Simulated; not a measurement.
Ca2NCl: computed DOS

```
CELL_PARAMETERS angstrom
1.82892 1.05593 6.57544
-1.82892 1.05593 6.57544
0.00000 -2.11185 6.57544
ATOMIC_POSITIONS crystal
Ca 0.77113 0.77113 0.77113
Ca 0.22887 0.22887 0.22887
N 0.50000 0.50000 0.50000
Cl 0.00000 0.00000 0.00000
```

The cell is the one relaxed in the Materials Project (mp-22936), not relaxed further here; entries there can be hypothetical.

Level of theory: DFT, r2SCAN, all-electron LAPW, scalar-relativistic.

The runs use a Γ-centred 8×8×8 k mesh, Fermi–Dirac smearing of 0.03 eV, basis error target 0.5 meV/atom, no spin polarisation.

States per eV and cell, averaged over 0.6 eV, from -5.8 to 4.8 eV, with energies (bin centres) from the valence-band top; empty bins are left out. The partial columns, the largest 3 alone, are projections on Löwdin-orthogonalised atomic shells (those that the program's projection atoms carry: the occupied ones and, for some elements, an empty d or f shell; other empty shells have no column), summed over atoms of an element. Weights on diffuse s and p shells depend on that basis and aren't pure angular character.

| E (eV) | total | Cl 3p | N 2p | Ca 4s |
| --- | --- | --- | --- | --- |
| -5.6 | 1.78 | 1.65 | 0.01 | 0.09 |
| -5.0 | 4.39 | 4.08 | 0.02 | 0.18 |
| -4.4 | 2.10 | 2.04 | 0.00 | 0.02 |
| -3.8 | 1.73 | 1.70 | 0.00 | 0.00 |
| -1.4 | 0.26 | 0.00 | 0.18 | 0.05 |
| -0.8 | 3.24 | 0.08 | 2.42 | 0.42 |
| -0.2 | 6.50 | 0.05 | 5.54 | 0.15 |
| 2.8 | 0.19 | 0.00 | 0.00 | 0.00 |
| 3.4 | 1.33 | 0.00 | 0.02 | 0.01 |
| 4.0 | 1.85 | 0.01 | 0.04 | 0.13 |
| 4.6 | 3.14 | 0.02 | 0.06 | 0.35 |

Which of the resolved shells contributes most in the top eV of the valence band?

N 2p, with 83 % of all states there; Ca 4s follows with 4 %.

Run time: the run behind this (4 atoms in its input) took 67 s on one thread of Arm Neoverse V2. The command was `dft run input.yaml --threads 1 --pin off --max-ram 4096MiB --backend cpu --events-out ev --progress --plain --runs-dir out`. The host was shared with other jobs. The program was a development build.
